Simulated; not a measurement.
Crystal: NbC (Niobocarbide).

```xyz
2
Lattice="0.0000 2.2346 2.2346 2.2346 0.0000 2.2346 2.2346 2.2346 0.0000" Properties=species:S:1:pos:R:3 pbc="T T T"
Nb    0.0000    0.0000    0.0000
C     2.2346    2.2346    2.2346
```

```yaml
Program: an electronic-structure code
Task: relaxation of cell and atoms
Functional: PBEsol
Dispersion: D4
Potentials_or_basis: all-electron LAPW, scalar-relativistic
Basis_error_allowed: 0.001 eV/atom
k_mesh: 10 × 10 × 10
Occupations: fermi-dirac, width 0.05 eV
Spin: no spin polarisation
```

At the start: volume 11.16 Å³/atom.

Where does the relaxation end?

Over 5 steps the energy falls by 5.6 meV/atom and the volume is 10.91 Å³/atom (-2.2 %); space group Fm-3m (No. 225, to 0.05 Å).

Step by step:
```csv
step,energy change (eV),largest force (eV/Å),volume (Å³)
1,0.0000,0.0000,22.32
2,-0.0081,0.0000,21.56
3,-0.0113,0.0000,21.82
4,-0.0113,0.0000,21.81
5,-0.0113,0.0000,21.81
```

Final structure:
```
Nb C
1.0
     0.00000    2.21773    2.21773
     2.21773    0.00000    2.21773
     2.21773    2.21773    0.00000
Nb C
1 1
Direct
  0.00000 0.00000 0.00000
  0.50000 0.50000 0.50000
```

Time and hardware: the PBEsol+D4 cell relaxation behind this (2 atoms in its input) took 28 s (wall time) on one thread of Arm Neoverse V1, with a peak memory of 0.3 GiB. The host was shared with other jobs. The program was a development build.
